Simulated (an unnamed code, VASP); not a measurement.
# Fe in VASP and in the unnamed code

```
Fe
1.0
     0.02266    1.95064    1.98371
     1.54059    0.03774    1.96369
     1.53438    1.92558    0.04203
Fe
1
Direct
  0.00146 0.98934 0.00323
```

Change from the starting cell: cell strained at random at fixed volume.

Alike in both runs: task single point; functional PBE; k mesh 13 × 13 × 13; occupations fermi-dirac, width 0.05 eV; collinear spin, ferromagnetic start.

```csv
,VASP,unnamed code
version,VASP 6.6.1,unnamed code
potentials or method,"VASP PAW PBE potentials, release 64 (Fe)",unnamed-code PAW
plane-wave cutoff (eV),520,420
valence electrons in the cell,8,16
```

The unnamed code gave:

| Quantity | Value |
| --- | --- |
| gap on the k mesh at the Fermi level (eV) | none |
| pressure (GPa) | 0.0 |
| largest component of the traceless stress (GPa) | 6.62 |
| net moment per atom (μB) | 2.20 |
| size of the moment on the site where the two differ most (μB) | 2.25 |

Problem. Estimate VASP's values.

Solution. gap on the k mesh at the Fermi level (eV): none; pressure (GPa): 0.0; largest component of the traceless stress (GPa): 6.49; net moment per atom (μB): 2.22; size of the moment on the site where the two differ most (μB): 2.22.

Site moments also hang on the region over which each program counts them. A gap of «none» marks a metal or a gap that the smearing closes. The two sets of potentials don't hold the same shells in valence.

Cost of the runs:

|  | VASP | unnamed code |
| --- | --- | --- |
| wall time | not given | 16 s |
| run on | 1 core | 2 threads |
| processor | Intel Xeon Platinum 8375C (Ice Lake) | Arm Neoverse V2 |
| launch command | `mpirun -np 1 vasp_std > vasp.out` | `dft run input.yaml --threads 2 --pin off --max-ram 5120MiB --backend cpu --events-out ev --progress --plain --runs-dir out` |

Each time is that of a single run on a shared host, so it is rough. A run may also have computed things that aren't shown. The unnamed code was a development build. These times show the scale of the cost.
